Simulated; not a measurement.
A plane-wave DFT run (scalar-relativistic PAW potentials unless the input names others): input and command.

```yaml
crystal:
  lattice:
    - [2.9881070553, 0.0, 0.0]
    - [0.0, 2.9881070553, 0.0]
    - [0.0, 0.0, 3.3444401547]
  atoms:
    - { symbol: Ta, position: [0.5, 0.5, 0.5], spin: 3.0 }
    - { symbol: Ru, position: [0.0, 0.0, 0.0], spin: 2.0 }
basis:
  ecutwfc: 420
kpoints:
  mp_grid: { grid: [14, 14, 12] }
hamiltonian:
  xc: rpbe
scf:
  occupations: { method: gaussian, width: 0.1 }
output:
  forces: true
  eigenvalues: true
  stress: true
magnetization:
  spin_polarized: true
```

```bash
dft run input.yaml --threads 1 --pin off --max-ram 1331MiB --backend cpu --events-out ev --progress --plain --runs-dir out
```

Abridged log:
```
Basis set: ecut = 420 eV, 559 PW (Γ), exchange–correlation on 40×40×48 points (8 copies of the dense FFT grid, shifted against one another)
Bands: 21, of which v1, the nominal top of the filled ones, is band 15 counted from 1 (14 counted from 0)
Symmetry: 16 space group operations
k-points: 252 of 2352
SCF iter   1: F=—  HF=-15832.838368 eV  |F-HF|=—  |Δ(HF+E_count)|=         —  Δρ=1.29e-1 (↑1.29e-1 ↓7.86e-2) dr2=2.86e0  dr2_m=2.45e0  M=0.675 μB ∫|m|=0.680 μB  β_m=0.30  ethr=3.10e-3  ⟨swp⟩=5.1  Hψ=46692  notcnv=0
Mixer restart at iter 1: flushing history
SCF iter   2: F=—  HF=-15831.716528 eV  |F-HF|=—  |Δ(HF+E_count)|=    1.12e0  Δρ=8.90e-2 (↑8.90e-2 ↓5.71e-2) dr2=1.10e0  dr2_m=1.25e0  M=0.575 μB ∫|m|=0.580 μB  β_m=0.62  ethr=3.10e-3  ⟨swp⟩=2.1  Hψ=18016  notcnv=0  defer=631
SCF iter   3: F=—  HF=-15831.243622 eV  |F-HF|=—  |Δ(HF+E_count)|=   4.73e-1  Δρ=1.57e-2 (↑1.57e-2 ↓1.29e-2) dr2=1.62e-1  dr2_m=3.36e-2  M=0.146 μB ∫|m|=0.163 μB  β_m=0.55  ethr=3.10e-3  ⟨swp⟩=2.5  Hψ=17457  notcnv=0  defer=633
SCF iter   4: F=—  HF=-15831.227407 eV  |F-HF|=—  |Δ(HF+E_count)|=   1.62e-2  Δρ=5.45e-3 (↑5.25e-3 ↓5.45e-3) dr2=1.62e-2  dr2_m=4.54e-3  M=0.058 μB ∫|m|=0.082 μB  β_m=0.64  ethr=5.57e-4  ⟨swp⟩=2.5  Hψ=18085  notcnv=0  defer=643
SCF iter   5: F=—  HF=-15831.237300 eV  |F-HF|=—  |Δ(HF+E_count)|=   9.89e-3  Δρ=1.60e-3 (↑1.60e-3 ↓1.19e-3) dr2=5.75e-4  dr2_m=4.54e-4  M=0.014 μB ∫|m|=0.027 μB  β_m=0.75  ethr=5.60e-5  ⟨swp⟩=2.1  Hψ=20016  notcnv=0  defer=629
SCF iter   6: F=—  HF=-15831.238467 eV  |F-HF|=—  |Δ(HF+E_count)|=   1.17e-3  Δρ=8.65e-4 (↑8.65e-4 ↓4.83e-4) dr2=4.13e-4  dr2_m=6.50e-5  M=0.006 μB ∫|m|=0.012 μB  β_m=0.79  ethr=1.98e-6  ⟨swp⟩=2.0  Hψ=15979  notcnv=0  defer=626
SCF iter   7: F=—  HF=-15831.238532 eV  |F-HF|=—  |Δ(HF+E_count)|=   6.59e-5  Δρ=1.94e-4 (↑1.16e-4 ↓1.94e-4) dr2=2.42e-5  dr2_m=2.77e-6  M=0.001 μB ∫|m|=0.003 μB  β_m=0.83  ethr=1.42e-6  ⟨swp⟩=2.0  Hψ=16309  notcnv=0  defer=627
SCF iter   8: F=—  HF=-15831.238534 eV  |F-HF|=—  |Δ(HF+E_count)|=   1.37e-6  Δρ=7.76e-5 (↑3.19e-5 ↓7.76e-5) dr2=5.12e-6  dr2_m=2.06e-7  M=0.000 μB ∫|m|=0.001 μB  β_m=0.84  ethr=8.34e-8  ⟨swp⟩=2.1  Hψ=17622  notcnv=0  defer=627
SCF iter   9: F=—  HF=-15831.238534 eV  |F-HF|=—  |Δ(HF+E_count)|=   2.37e-7  Δρ=2.15e-5 (↑7.07e-6 ↓2.15e-5) dr2=3.28e-7  dr2_m=2.13e-8  M= 0.000 μB ∫|m|=0.000 μB  β_m=0.83  ethr=1.77e-8  ⟨swp⟩=2.1  Hψ=13787  notcnv=0  defer=627
SCF iter  10: F=—  HF=-15831.238534 eV  |F-HF|=—  |Δ(HF+E_count)|=   1.07e-8  Δρ=2.20e-6 (↑2.20e-6 ↓1.97e-6) dr2=1.01e-9  dr2_m=8.56e-10  M= 0.000 μB ∫|m|=0.000 μB  β_m=0.87  ethr=1.13e-9  ⟨swp⟩=2.1  Hψ=13928  notcnv=0  defer=627
SCF iter  11: F=—  HF=-15831.238534 eV  |F-HF|=—  |Δ(HF+E_count)|=  2.55e-10  Δρ=8.07e-7 (↑8.07e-7 ↓6.09e-7) dr2=5.79e-10  dr2_m=3.41e-11  M= 0.000 μB ∫|m|=0.000 μB  β_m=0.90  ethr=3.47e-12  ⟨swp⟩=2.0  Hψ=18000  notcnv=0  defer=627
SCF iter  12: F=-15831.238534 eV  HF=-15831.238534 eV  |F-HF|=4.00e-11  |Δ(HF+E_count)|=  2.91e-11  Δρ=1.84e-7 (↑1.42e-7 ↓1.84e-7) dr2=3.60e-11  dr2_m=2.41e-12  M= 0.000 μB ∫|m|=0.000 μB  ethr=2.00e-12  ⟨swp⟩=6.0  Hψ=36503  notcnv=0
SCF 1 converged in 12 iterations: F = -15831.238534 eV  dr2 = 3.60e-11
WARN: the starting moments were not kept: the SCF closed with an absolute magnetisation of 2.1e-6 μB, where they sum to 5 μB in size (2 sites). That is at most 0.1 of that sum. Measured as dr2_m measures the in/out step, that magnetisation stands 1.3e-12 eV from none, at or under the dr2_threshold of 1.0e-7 eV: it is no larger than a step whose dr2_m would equal this threshold. The system may hold no moment; this SCF shows only that its start led to no more than that. To try another start: raise the starting moments (crystal.atoms[].spin, magnetization.per_species, magnetization.initial_magnet ...
SCF converged after 12 iterations
Magnetization:  0.0000 μB (14.5000 up, 14.5000 down)
Absolute magnetization: 0.0000 μB (∫|ρ↑−ρ↓|, with the PAW one-centre terms)
Spin contamination: 0.0000 ħ² per cell (⟨S²⟩ above its minimum at these occupations)
Per-site moments (μB) at R_I (Å): [(4.31974514e-7, 1.11151046), (-1.19154766e-6, 1.11151046)]
Free energy (F): -15831.238534 eV
Harris-Foulkes:  -15831.238534 eV  (|F-HF|=4.00e-11)
Internal energy: -15831.231630 eV  (E = F + TS)
E sigma→0 (E₀):  -15831.235082 eV
Entropy (-TS):   -0.006904 eV (-3.452 meV/atom)
Fermi energy:    22.953681 eV
--- Forces (eV/Å), atoms counted from 1 ---
  atom   1  Ta     0.00000000     0.00000000     0.00000000
  atom   2  Ru     0.00000000     0.00000000     0.00000000
--- Stress (GPa, compression-positive) ---
       24.193998       0.000000       0.000000
        0.000000      24.193998       0.000000
        0.000000       0.000000      24.053509
  P = ⅓ Tr σ = 24.1472 GPa (241.472 kbar)
```

Apart from outputs, empty bands and the relaxation, which only the reference makes, the input differs from a reference run on usual settings in magnetization: not typed → {"spin_polarized": true} (ferro starting moments); hamiltonian.xc: "pbe" → "rpbe". The reference, at the same geometry, ended its own course with pressure 20.00 GPa, largest force 0.000 eV/Å, no gap on the mesh. This run converged in 12 SCF iterations with a total energy on another zero, pressure 24.15 GPa, largest force 0.000 eV/Å, no gap on the mesh.

Of two timed runs behind this (inputs of 2 atoms), the shorter took 25 s of wall time and the longer 35 s, on one thread (processor not recorded). The program was a development build.
